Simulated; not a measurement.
# Sr3SnO: from a guess to a relaxed structure, part 2 of 3

Where does this trial cell of Sr3SnO go when cell and atoms are let free?

DFT PBE, scalar-relativistic, plane waves, PAW.

## (3) A loose first relaxation

input.yaml reads:

```yaml
crystal:
  lattice:
    - [5.18703291, 0.0, 0.0]
    - [0.0, 5.18703291, 0.0]
    - [0.0, 0.0, 5.18703291]
  atoms:
    - { symbol: Sr, position: [0.5, 0.0, 0.5] }
    - { symbol: Sr, position: [0.0, 0.5, 0.5] }
    - { symbol: Sr, position: [0.5, 0.5, 0.0] }
    - { symbol: Sn, position: [0.5, 0.5, 0.5] }
    - { symbol: O, position: [0.0, 0.0, 0.0] }
basis:
  ecutwfc: 420
kpoints:
  mp_grid: { grid: [4, 4, 4] }
hamiltonian:
  xc: pbe
scf:
  occupations: { method: gaussian, width: 0.1 }
  lower_state_search: "off"
output:
  forces: true
  stress: true
  eigenvalues: true
relax:
  adjacent_minimum: "off"
  f_tol: 0.04
  max_steps: 70
  cell: { stress_tol: 0.4 }
```

On the command line:

```console
dft run input.yaml --threads 1 --pin off --max-ram 2560MiB --backend cpu --events-out ev --progress --plain --runs-dir out
```

Output:

```text
Warning: RAYON_NUM_THREADS=1 ignored (pool sized by the plan → 1); use --threads N
Engine: dft, x86_64-unknown-linux-gnu
Pseudopotentials: kind: paw
Pseudopotential: Sr, paw, valence charge 10, recommended cutoff 420 eV (normal), Sr.paw
Pseudopotential: Sn, paw, valence charge 14, recommended cutoff 420 eV (normal), Sn.paw
Pseudopotential: O, paw, valence charge 6, recommended cutoff 420 eV (normal), O.paw
Functional definition: PBE
  parameter kappa = 0.804
  parameter beta = 0.06672455060314922
  exchange = pbe_x(kappa = kappa, mu = beta*pi^2/3)
  correlation = pbe_c(beta = beta)
Crystal: 5 atoms, lattice volume = 139.559 Å³
Basis set: ecut = 420 eV, 2777 PW (Γ), exchange–correlation on 72×72×72 points (8 copies of the dense FFT grid, shifted against one another)
Bands: 30, of which v1, the nominal top of the filled ones, is band 25 counted from 1 (24 counted from 0)
Symmetry: 48 space group operations
Space group: Pm-3m (ITA 221), of the structure as read, at distance tolerance 5.2e-5 Å
k-points: 10 of 64
Non-local potential: Sr, projectors of the file, l = 0: 3, l = 1: 2, l = 2: 2
Non-local potential: Sn, projectors of the file, l = 0: 2, l = 1: 2, l = 2: 2, l = 3: 2
Non-local potential: O, projectors of the file, l = 0: 2, l = 1: 2, l = 2: 1
PAW form: soft (Blöchl's): semilocal exchange-correlation on the pseudo side does not see the compensation charge
PAW one-centre angular grid: Sr, 110 points (default); XC on 64 Gauss nodes
PAW one-centre angular grid: Sn, 590 points (default); XC on 64 Gauss nodes
PAW one-centre angular grid: O, 110 points (default); XC on 64 Gauss nodes
Initial density: superposition of atomic densities (neutral atoms: chi_scale 0, normalization atom), corrected by the library's trained network
Initial wavefunctions: pseudopotential atomic-orbital guess
Functional: x = pbe(κ = 0.804, μ = 0.2195149727645171), c = pbe(β = 0.06672455060314922)
SCF iter   1: F=—  HF=-17216.351149 eV  |F-HF|=—  |Δ(HF+E_count)|=         —  Δρ=1.63e-2  dr2=7.60e-1  ethr=1.77e-3  ⟨swp⟩=9.8  Hψ=1833  notcnv=0
preconditioner: auto → Resta (q_TF=auto, 2.299 Å⁻¹)  ε∞=10.4  [insulator: Δε(μ)=0.233 eV  Ē_g=3.840 eV  σ=0.100 eV  W_gap=0.76  n_scr=26 (ndim 8)  ℏωp=11.8 eV  f_vac=0.000  D(μ)=1.49/eV (n_scr^D=6)  ε∞_Penn≈10.4]
SCF iter   2: F=—  HF=-17216.272744 eV  |F-HF|=—  |Δ(HF+E_count)|=   7.84e-2  Δρ=4.66e-3  dr2=1.23e-1  ethr=1.52e-3  ⟨swp⟩=1.5  Hψ=399  notcnv=0  defer=2
SCF iter   3: F=—  HF=-17216.252063 eV  |F-HF|=—  |Δ(HF+E_count)|=   2.07e-2  Δρ=1.47e-3  dr2=1.13e-2  ethr=2.45e-4  ⟨swp⟩=2.0  Hψ=326  notcnv=0  defer=5
SCF iter   4: F=—  HF=-17216.250053 eV  |F-HF|=—  |Δ(HF+E_count)|=   2.01e-3  Δρ=5.46e-4  dr2=5.61e-4  ethr=2.26e-5  ⟨swp⟩=2.0  Hψ=359  notcnv=0  defer=5
SCF iter   5: F=—  HF=-17216.250208 eV  |F-HF|=—  |Δ(HF+E_count)|=   1.55e-4  Δρ=6.45e-5  dr2=8.31e-6  ethr=1.12e-6  ⟨swp⟩=2.0  Hψ=436  notcnv=0  defer=5
SCF iter   6: F=—  HF=-17216.250148 eV  |F-HF|=—  |Δ(HF+E_count)|=   6.01e-5  Δρ=2.47e-5  dr2=1.16e-6  ethr=1.66e-8  ⟨swp⟩=2.0  Hψ=517  notcnv=0  defer=5
SCF iter   7: F=—  HF=-17216.250149 eV  |F-HF|=—  |Δ(HF+E_count)|=   9.99e-7  Δρ=1.22e-5  dr2=3.57e-7  ethr=2.32e-9  ⟨swp⟩=2.0  Hψ=514  notcnv=0  defer=5
SCF iter   8: F=-17216.250149 eV  HF=-17216.250149 eV  |F-HF|=1.35e-8  |Δ(HF+E_count)|=   1.31e-7  Δρ=3.73e-6  dr2=2.66e-8  ethr=2.00e-10  ⟨swp⟩=8.4  Hψ=1764  notcnv=0
SCF 1 converged in 8 iterations: F = -17216.250149 eV  dr2 = 2.66e-8
relax step   1: F+E_penalty+E_count = -17216.25014913 eV  Δ(F+E_penalty+E_count) = +0.000e0 eV  max|allowed force component| = 8.488e-29 eV/Å  Δτ_max = 0.0000 Å  P = +27.897 GPa  Ω = 139.559 Å³  (8 SCF iters, dr2 threshold 1.00e-7 eV, accepted)
Crystal: 5 atoms, lattice volume = 160.980 Å³
Basis set: ecut = 420 eV, 3119 PW (Γ), exchange–correlation on 72×72×72 points (8 copies of the dense FFT grid, shifted against one another)
Initial density: handed on by an earlier stage of this run
Initial wavefunctions: those handed on with the density
SCF iter   1: F=—  HF=-17219.546400 eV  |F-HF|=—  |Δ(HF+E_count)|=         —  Δρ=3.24e-2  dr2=3.24e0  ethr=3.10e-3  ⟨swp⟩=8.4  Hψ=1477  notcnv=0
preconditioner: auto → LDOS  [insulator: Δε(μ)=0.186 eV  Ē_g=4.024 eV  σ=0.100 eV  W_gap=0.64  n_scr=26 (ndim 8)  ℏωp=11.0 eV  f_vac=0.062  D(μ)=3.97/eV (n_scr^D=26)  ε∞_Penn≈8.4  β→1.0]
SCF iter   2: F=—  HF=-17219.718429 eV  |F-HF|=—  |Δ(HF+E_count)|=   1.72e-1  Δρ=5.91e-2  dr2=7.84e0  ethr=3.10e-3  ⟨swp⟩=3.0  Hψ=535  notcnv=0  defer=7  recentre
SCF iter   3: F=—  HF=-17219.177046 eV  |F-HF|=—  |Δ(HF+E_count)|=   5.41e-1  Δρ=1.53e-2  dr2=7.25e-1  ethr=3.10e-3  ⟨swp⟩=2.9  Hψ=522  notcnv=0  defer=3
SCF iter   4: F=—  HF=-17219.083715 eV  |F-HF|=—  |Δ(HF+E_count)|=   9.33e-2  Δρ=1.23e-3  dr2=3.95e-3  ethr=1.45e-3  ⟨swp⟩=1.7  Hψ=393  notcnv=0  defer=6
SCF iter   5: F=—  HF=-17219.084764 eV  |F-HF|=—  |Δ(HF+E_count)|=   1.05e-3  Δρ=6.84e-4  dr2=1.55e-3  ethr=7.89e-6  ⟨swp⟩=2.3  Hψ=476  notcnv=0  defer=6
SCF iter   6: F=—  HF=-17219.084646 eV  |F-HF|=—  |Δ(HF+E_count)|=   1.18e-4  Δρ=1.73e-4  dr2=4.14e-5  ethr=3.10e-6  ⟨swp⟩=2.0  Hψ=513  notcnv=0  defer=6
SCF iter   7: F=—  HF=-17219.084762 eV  |F-HF|=—  |Δ(HF+E_count)|=   1.16e-4  Δρ=3.92e-5  dr2=5.21e-6  ethr=8.28e-8  ⟨swp⟩=2.0  Hψ=514  notcnv=0  defer=6
SCF iter   8: F=—  HF=-17219.084762 eV  |F-HF|=—  |Δ(HF+E_count)|=   7.81e-7  Δρ=3.08e-5  dr2=3.63e-6  ethr=1.04e-8  ⟨swp⟩=2.0  Hψ=356  notcnv=0  defer=6
SCF iter   9: F=—  HF=-17219.084762 eV  |F-HF|=—  |Δ(HF+E_count)|=   1.50e-7  Δρ=1.27e-5  dr2=5.61e-7  ethr=7.25e-9  ⟨swp⟩=2.0  Hψ=318  notcnv=0  defer=6
SCF iter  10: F=-17219.084762 eV  HF=-17219.084762 eV  |F-HF|=1.01e-8  |Δ(HF+E_count)|=   3.09e-8  Δρ=1.85e-6  dr2=1.17e-8  ethr=1.00e-9  ⟨swp⟩=9.3  Hψ=1184  notcnv=0
SCF 2 converged in 10 iterations: F = -17219.084762 eV  dr2 = 1.17e-8
relax step   2: F+E_penalty+E_count = -17219.08476223 eV  Δ(F+E_penalty+E_count) = -2.835e0 eV  max|allowed force component| = 6.605e-29 eV/Å  Δτ_max = 0.0000 Å  P = +15.722 GPa  Ω = 160.980 Å³  energy of the carried Pulay correction = -1.276e-2 eV  (10 SCF iters, dr2 threshold 5.00e-7 eV, accepted)
Crystal: 5 atoms, lattice volume = 184.489 Å³
Basis set: ecut = 420 eV, 3695 PW (Γ), exchange–correlation on 72×72×72 points (8 copies of the dense FFT grid, shifted against one another)
SCF iter   1: F=—  HF=-17221.149757 eV  |F-HF|=—  |Δ(HF+E_count)|=         —  Δρ=2.99e-2  dr2=3.20e0  ethr=3.10e-3  ⟨swp⟩=8.9  Hψ=1443  notcnv=0
preconditioner: auto → LDOS  [insulator: Δε(μ)=0.202 eV  Ē_g=3.789 eV  σ=0.100 eV  W_gap=0.70  n_scr=26 (ndim 8)  ℏωp=10.2 eV  f_vac=0.077  D(μ)=2.48/eV (n_scr^D=6)  ε∞_Penn≈8.3  β→1.0]
SCF iter   2: F=—  HF=-17222.635819 eV  |F-HF|=—  |Δ(HF+E_count)|=    1.49e0  Δρ=1.01e-1  dr2=3.01e1  ethr=3.10e-3  ⟨swp⟩=3.4  Hψ=550  notcnv=0  defer=5  recentre
SCF iter   3: F=—  HF=-17220.868152 eV  |F-HF|=—  |Δ(HF+E_count)|=    1.77e0  Δρ=1.72e-2  dr2=1.11e0  ethr=3.10e-3  ⟨swp⟩=2.9  Hψ=529  notcnv=0  defer=2
SCF iter   4: F=—  HF=-17220.731436 eV  |F-HF|=—  |Δ(HF+E_count)|=   1.37e-1  Δρ=1.61e-3  dr2=1.80e-2  ethr=2.21e-3  ⟨swp⟩=1.7  Hψ=392  notcnv=0  defer=4
SCF iter   5: F=—  HF=-17220.733833 eV  |F-HF|=—  |Δ(HF+E_count)|=   2.40e-3  Δρ=2.68e-3  dr2=3.16e-2  ethr=3.60e-5  ⟨swp⟩=2.0  Hψ=540  notcnv=0  defer=6
SCF iter   6: F=—  HF=-17220.730167 eV  |F-HF|=—  |Δ(HF+E_count)|=   3.67e-3  Δρ=8.78e-4  dr2=3.54e-3  ethr=3.60e-5  ⟨swp⟩=2.0  Hψ=343  notcnv=0  defer=6
SCF iter   7: F=—  HF=-17220.729815 eV  |F-HF|=—  |Δ(HF+E_count)|=   3.52e-4  Δρ=1.80e-4  dr2=1.67e-4  ethr=7.08e-6  ⟨swp⟩=1.6  Hψ=372  notcnv=0  defer=6
SCF iter   8: F=—  HF=-17220.730311 eV  |F-HF|=—  |Δ(HF+E_count)|=   4.96e-4  Δρ=5.76e-5  dr2=1.34e-5  ethr=3.34e-7  ⟨swp⟩=1.9  Hψ=367  notcnv=0  defer=6
SCF iter   9: F=—  HF=-17220.730310 eV  |F-HF|=—  |Δ(HF+E_count)|=   1.27e-6  Δρ=2.92e-5  dr2=2.82e-6  ethr=2.68e-8  ⟨swp⟩=2.0  Hψ=350  notcnv=0  defer=6
SCF iter  10: F=-17220.730309 eV  HF=-17220.730309 eV  |F-HF|=1.80e-8  |Δ(HF+E_count)|=   1.90e-7  Δρ=3.36e-6  dr2=3.07e-8  ethr=1.00e-9  ⟨swp⟩=9.0  Hψ=1479  notcnv=0
SCF 3 converged in 10 iterations: F = -17220.730309 eV  dr2 = 3.07e-8
relax step   3: F+E_penalty+E_count = -17220.73030932 eV  Δ(F+E_penalty+E_count) = -1.646e0 eV  max|allowed force component| = 6.008e-30 eV/Å  Δτ_max = 0.0000 Å  P = +7.517 GPa  Ω = 184.489 Å³  energy of the carried Pulay correction = -2.483e-2 eV  (10 SCF iters, dr2 threshold 5.00e-7 eV, accepted)
[... 14 lines left out ...]
relax step   4: F+E_penalty+E_count = -17221.44804474 eV  Δ(F+E_penalty+E_count) = -7.177e-1 eV  max|allowed force component| = 3.389e-29 eV/Å  Δτ_max = 0.0000 Å  P = +1.770 GPa  Ω = 210.870 Å³  energy of the carried Pulay correction = -3.650e-2 eV  (10 SCF iters, dr2 threshold 5.00e-7 eV, accepted)
[... 13 lines left out ...]
relax step   5: F+E_penalty+E_count = -17221.50172482 eV  Δ(F+E_penalty+E_count) = -5.368e-2 eV  max|allowed force component| = 1.766e-29 eV/Å  Δτ_max = 0.0000 Å  P = +0.163 GPa  Ω = 220.569 Å³  energy of the carried Pulay correction = -4.037e-2 eV  (8 SCF iters, dr2 threshold 5.00e-7 eV, accepted)
[... 13 lines left out ...]
relax step   6: F+E_penalty+E_count = -17221.86725187 eV  Δ(F+E_penalty+E_count) = -3.655e-1 eV  max|allowed force component| = 1.312e-29 eV/Å  Δτ_max = 0.0000 Å  P = +1.887 GPa  Ω = 220.569 Å³  stress off target by 1.89e0 GPa  SCF on the basis re-selected at this cell (its energy is not comparable with the rows above)  (8 SCF iters)
[... 17 lines left out ...]
relax step   7: F+E_penalty+E_count = -17221.95498259 eV  Δ(F+E_penalty+E_count) = -8.773e-2 eV  max|allowed force component| = 6.918e-29 eV/Å  Δτ_max = 0.0000 Å  P = +0.623 GPa  Ω = 232.736 Å³  energy of the carried Pulay correction = -5.596e-3 eV  (10 SCF iters, dr2 threshold 5.00e-7 eV, accepted)
[... 13 lines left out ...]
relax step   8: F+E_penalty+E_count = -17221.96433392 eV  Δ(F+E_penalty+E_count) = -9.351e-3 eV  max|allowed force component| = 1.829e-29 eV/Å  Δτ_max = 0.0000 Å  P = +0.002 GPa  Ω = 240.061 Å³  energy of the carried Pulay correction = -1.018e-2 eV  (8 SCF iters, dr2 threshold 5.00e-7 eV, accepted)
iter 1 solved again at ethr=8.32e-6 eV; its pass at ethr=3.10e-3 eV (dr2=4.16e-3 eV) is discarded
SCF iter   1: F=—  HF=-17221.974853 eV  |F-HF|=—  |Δ(HF+E_count)|=         —  Δρ=3.17e-4  dr2=9.34e-5  ethr=8.32e-6  ⟨swp⟩=3.4  Hψ=2461  notcnv=0
eigensolver tolerance schedule: the retry pair's looser diagonalisation over-reported the residual by 43.54 of it (diagonalisation noise at 0.13 of the residual, at the tolerance the schedule requests for it); recorded, not acted on — ethr = c·dr2/N_el stays at c = 1.0e-1
preconditioner: auto → Resta (q_TF=auto, 2.101 Å⁻¹)  ε∞=9.0  [insulator: Δε(μ)=0.224 eV  Ē_g=3.174 eV  σ=0.100 eV  W_gap=0.66  n_scr=32 (ndim 8)  ℏωp=9.0 eV  f_vac=0.042  D(μ)=0.51/eV (n_scr^D=0)  ε∞_Penn≈9.0]
SCF iter   2: F=—  HF=-17221.975169 eV  |F-HF|=—  |Δ(HF+E_count)|=   3.16e-4  Δρ=4.54e-4  dr2=7.56e-4  ethr=1.87e-7  ⟨swp⟩=2.1  Hψ=435  notcnv=0
SCF iter   3: F=—  HF=-17221.975146 eV  |F-HF|=—  |Δ(HF+E_count)|=   2.28e-5  Δρ=1.34e-4  dr2=1.73e-5  ethr=1.87e-7  ⟨swp⟩=2.0  Hψ=381  notcnv=0
SCF iter   4: F=—  HF=-17221.975227 eV  |F-HF|=—  |Δ(HF+E_count)|=   8.10e-5  Δρ=1.80e-5  dr2=6.80e-7  ethr=3.45e-8  ⟨swp⟩=2.0  Hψ=381  notcnv=0
SCF iter   5: F=—  HF=-17221.975152 eV  |F-HF|=—  |Δ(HF+E_count)|=   7.51e-5  Δρ=3.15e-6  dr2=4.29e-8  ethr=1.36e-9  ⟨swp⟩=2.0  Hψ=368  notcnv=0
SCF iter   6: F=—  HF=-17221.975152 eV  |F-HF|=—  |Δ(HF+E_count)|=   4.77e-8  Δρ=1.46e-6  dr2=1.12e-8  ethr=8.57e-11  ⟨swp⟩=2.0  Hψ=380  notcnv=0
SCF iter   7: F=-17221.975152 eV  HF=-17221.975152 eV  |F-HF|=3.75e-10  |Δ(HF+E_count)|=   6.14e-9  Δρ=6.16e-7  dr2=1.62e-9  ethr=6.40e-12  ⟨swp⟩=7.0  Hψ=1375  notcnv=0
SCF 9 converged in 7 iterations: F = -17221.975152 eV  dr2 = 1.62e-9
relax step   9: F+E_penalty+E_count = -17221.97515205 eV  Δ(F+E_penalty+E_count) = -1.082e-2 eV  max|allowed force component| = 1.039e-29 eV/Å  Δτ_max = 0.0000 Å  P = +0.012 GPa  Ω = 240.061 Å³  stress off target by 1.17e-2 GPa  SCF on the basis re-selected at this cell (its energy is not comparable with the rows above)  (7 SCF iters)
basis re-selected at this cell: Δ(F+E_penalty+E_count) = -1.082e-2 eV, ΔP = +0.010 GPa vs the last step (what re-selecting the basis moved, of the pressure what is left beyond the Pulay correction that the steps carried, after the strain that the cell walked since its last selection, with what the two solves' SCF thresholds leave and, on support functions, any second-order correction that the steps lacked; it is no measure of the basis error at this ecutwfc). This SCF's stress stands 1.17e-2 GPa from its target on what of the cell is left free (relax.cell.stress_tol is 4.00e-1 GPa) and its largest allowed force component is 1.04e-29 eV/Å (relax.f_tol is 4.00e-2 eV/Å): within both
SCF converged after 7 iterations
Free energy (F): -17221.975152 eV
Harris-Foulkes:  -17221.975152 eV  (|F-HF|=3.75e-10)
Internal energy: -17221.972603 eV  (E = F + TS)
E sigma→0 (E₀):  -17221.973878 eV
Entropy (-TS):   -0.002549 eV (-0.510 meV/atom)
Fermi energy:    3.843226 eV
--- Per-component energies (eV) ---
  E_band       = -617.808881
  E_kinetic    = 1085.853757
  E_local      = -4727.615421  (includes V_loc(G=0)·N_el)
  E_nonlocal   = 622.921701
  E_hartree    = 1791.716320
  E_xc         = -971.308595
  E_vxc        = -669.569031  (∫ρ·V_xc dr)
  E_paw        = -12377.652900  (= ΣΔE_a)
  E_vpaw       = -512.835155  (= ΣTr[D̂ρ^β])
  E_aug_tail   = 0.002250  (compensation charges beyond the density's cutoff)
  E_ewald      = -2645.889715
  E_smearing   = -0.002549  (= −TS)
  E_closure    = -0.000000  (closes the sum)
  Σ components = -17221.975152   (vs F -17221.975152, Δ=0.00e0)
--- Forces (eV/Å), atoms counted from 1 ---
  atom   1  Sr     0.00000000     0.00000000     0.00000000
  atom   2  Sr    -0.00000000     0.00000000     0.00000000
  atom   3  Sr    -0.00000000     0.00000000     0.00000000
  atom   4  Sn    -0.00000000    -0.00000000    -0.00000000
  atom   5  O     -0.00000000     0.00000000    -0.00000000
  max |Σ_I F_I| component: 9.86e-30 eV/Å
--- Stress (GPa, compression-positive) ---
        0.011690       0.000000      -0.000000
        0.000000       0.011690       0.000000
       -0.000000       0.000000       0.011690
  P = ⅓ Tr σ = 0.0117 GPa (0.117 kbar)
--- Band table (eV; the first three rows and the last of 10) ---
  k-point 0: bands = ["-32.6675", "-32.6577", "-32.6577", "-16.5067", "-16.5067", "-16.4556", "-16.4556", "-16.4556", "-14.7385", "-14.7385", "-14.7385", "-14.7070", "-14.7070", "-14.7070", "-14.5521", "-14.5521", "-14.5521", "-10.9355", "-3.3400", "3.1388", "3.2098", "3.2098", "3.2098", "3.8139", "3.8139", "3.8139", "4.6901", "4.6901", "4.8718", "4.8718"]
  k-point 1: bands = ["-32.6662", "-32.6589", "-32.6577", "-16.5305", "-16.5067", "-16.4568", "-16.4568", "-16.4556", "-14.7318", "-14.7318", "-14.7300", "-14.7082", "-14.7082", "-14.7075", "-14.5558", "-14.5558", "-14.5344", "-10.9352", "-3.1852", "2.4825", "3.0121", "3.2198", "3.2198", "3.5648", "3.5648", "4.0382", "4.9482", "4.9969", "5.0010", "5.2053"]
  k-point 2: bands = ["-32.6642", "-32.6606", "-32.6577", "-16.5537", "-16.5067", "-16.4581", "-16.4581", "-16.4556", "-14.7236", "-14.7236", "-14.7233", "-14.7105", "-14.7105", "-14.7079", "-14.5598", "-14.5598", "-14.5156", "-10.9348", "-3.0097", "1.8671", "2.9153", "3.2713", "3.2713", "3.3436", "3.3436", "4.7008", "4.7888", "5.0374", "5.4769", "5.4769"]
  k-point 9: bands = ["-32.6606", "-32.6606", "-32.6606", "-16.5747", "-16.5747", "-16.4606", "-16.4606", "-16.4606", "-14.7472", "-14.7472", "-14.7472", "-14.7082", "-14.6750", "-14.6750", "-14.6750", "-14.4187", "-14.4187", "-10.9346", "-2.2833", "1.6936", "1.6936", "1.6936", "3.2294", "3.2294", "3.2294", "5.1799", "5.8690", "5.8690", "5.8690", "6.0134"]
--- Relaxed structure (7 steps of the walk, 7 accepted, 2 SCFs on fresh bases) ---
  F+E_penalty+E_count = -17221.97515205 eV   max|allowed force component| = 1.039e-29 eV/Å   (the final SCF, on the basis selected at the relaxed cell)
  cell:  # Å, volume = 240.0613 Å³
    - [6.214993946642806, 7.944461020597347e-33, 1.79753461476142e-33]
    - [5.8901357465842975e-33, 6.214993946642806, -5.7777898331617076e-34]
    - [2.3111159332646827e-33, -5.7777898331617076e-34, 6.214993946642806]
  atoms:
    - { symbol: Sr, position: [0.5, -1.7698492042649519e-34, 0.5] }
    - { symbol: Sr, position: [-1.6584600935031294e-34, 0.5, 0.5] }
    - { symbol: Sr, position: [0.5, 0.5, -2.07926340081151e-34] }
    - { symbol: Sn, position: [0.5, 0.5, 0.5] }
    - { symbol: O, position: [-1.1015145397103892e-34, 1.1386442432997998e-34, 1.0148785646820092e-34] }
```

Wall time 84 s (1 thread of Intel Xeon at 2.50GHz (Skylake/Cascade Lake), shared host); peak memory 0.48 GiB.

Step by step:

```csv
step,E - E(step 1) (eV/cell),largest force component (eV/Å),pressure (GPa),volume (Å³)
1,0.0000,0.0000,27.90,139.56
2,-2.8346,0.0000,15.72,160.98
3,-4.4802,0.0000,7.52,184.49
4,-5.1979,0.0000,1.77,210.87
5,-5.2516,0.0000,0.16,220.57
6,-5.6171,0.0000,1.89,220.57
7,-5.7048,0.0000,0.62,232.74
8,-5.7142,0.0000,0.00,240.06
9,-5.7250,0.0000,0.01,240.06
```

Step 1 is the start. Steps 6, 9 each repeat the geometry before them on a plane-wave basis chosen anew, so the energy can jump there without any move.

|  | before | after | change |
| --- | --- | --- | --- |
| a (Å) | 5.187 | 6.215 | +19.8 % |
| b (Å) | 5.187 | 6.215 | +19.8 % |
| c (Å) | 5.187 | 6.215 | +19.8 % |
| volume (Å³/atom) | 27.91 | 48.01 | +72.0 % |
| shortest distance (Å) | 2.594 | 3.107 | +19.8 % |
| space group (0.01 Å) | Pm-3m | Pm-3m | same |

Forces and stress were held to the start's 48 operations: a distortion of lower symmetry was not tested.

(Continued in part 3 of 3.)
